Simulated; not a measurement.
Input of a run:

Contents of input.yaml:

```yaml
crystal:
  lattice:
    - [0.0, 2.731, 2.731]
    - [2.731, 0.0, 2.731]
    - [2.731, 2.731, 0.0]
  atoms:
    - { symbol: Ca, position: [0.0, 0.0, 0.0] }
    - { symbol: F, position: [0.75, 0.75, 0.75] }
    - { symbol: F, position: [0.25, 0.25, 0.25] }
kpoints:
  mp_grid: { grid: [8, 8, 8] }
  band_path:
    path:
      - [0.0, 0.0, 0.0]
      - [0.5, 0.0, 0.5]
      - [0.5, 0.25, 0.75]
      - [0.375, 0.375, 0.75]
      - [0.0, 0.0, 0.0]
      - [0.5, 0.5, 0.5]
      - [0.625, 0.25, 0.625]
      - [0.5, 0.25, 0.75]
    npoints: 12
scf:
  occupations: { method: fermi_dirac, width: 0.05 }
hamiltonian:
  xc: pbesol
  pseudopotentials: { kind: all_electron, lapw: { basis_error: 0.002 } }
output:
  forces: true
  stress: true
  eigenvalues: true
```

Potentials or basis: all-electron LAPW, scalar-relativistic.

Launch:

```bash
$ dft run input.yaml --threads 2 --pin off --max-ram 8192MiB --backend cpu --events-out ev --progress --plain --runs-dir out
```

Q: Estimate the band gap on the k mesh.

A: 7.11 eV, indirect (least direct gap 7.36 eV).

Q: What does it give for the pressure?

A: -1.9 GPa.

Q: Predict the band gap along the path.

A: 7.11 eV, indirect (least direct gap 7.36 eV).

Levels at the corners of the path, in eV from the valence-band top:
```csv
point,band 13,band 14,band 15,band 16,band 17,band 18,band 19,band 20
Γ,-2.14,-0.26,-0.26,-0.26,7.11,9.13,9.13,11.23
X,-1.67,-0.37,-0.37,0.00,8.03,9.48,10.08,10.86
W,-1.05,-1.05,-0.28,-0.09,8.36,9.73,9.90,9.90
K,-1.52,-0.65,-0.45,-0.10,8.29,9.67,9.80,10.31
Γ,-2.14,-0.26,-0.26,-0.26,7.11,9.13,9.13,11.23
L,-1.31,-1.26,-0.85,-0.85,9.35,9.35,9.71,10.54
U,-1.52,-0.65,-0.45,-0.10,8.29,9.67,9.80,10.31
W,-1.05,-1.05,-0.28,-0.09,8.36,9.73,9.90,9.90
```

Run time: the PBEsol band structure behind this (3 atoms in its input) needed 4.4 s of wall time on 2 threads of AMD EPYC 7R13 (Zen 3), with a peak memory of 0.31 GiB. The host was shared with other jobs. The program was a development build.
